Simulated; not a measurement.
Runs of the program on AlN. The structure is hexagonal, space group P6_3mc (No. 186). The conventional cell has a = 3.113 Å, b = 3.113 Å, c = 4.981 Å, α = 90.00°, β = 90.00°, γ = 120.00°. Al (site symmetry 3m) is surrounded by 4 N at 1.89 Å. Around N (site symmetry 3m) lie 4 Al at 1.89 Å.

| level | gap on the mesh (eV) | pressure (GPa) | largest force (eV/Å) |
| --- | --- | --- | --- |
| LDA | 4.24 | -4.6 | 0.12 |
| PBEsol | (b) | (a) | 0.13 |
| r2SCAN | 4.89 | -0.9 | 0.12 |
| PBE | (c) | 3.6 | 0.13 |

Alike in all rows: task band structure; potentials or basis all-electron LAPW, scalar-relativistic; no spin polarisation; cell as given; k mesh 10 × 10 × 6; cutoff (eV) 346; smearing fermi-dirac 0.05 eV; basis error allowed 0.002 eV/atom.

**Question.** Estimate the missing entries.

**Answer.** (a) 0.1; (b) 4.14; (c) 4.22.

Cost: 4 timed runs behind this (inputs of 4 atoms) needed 19 to 23 s of wall time each, on 2 threads of Arm Neoverse V1 or Arm Neoverse V2. The hosts were shared with other jobs. The program was a development build.
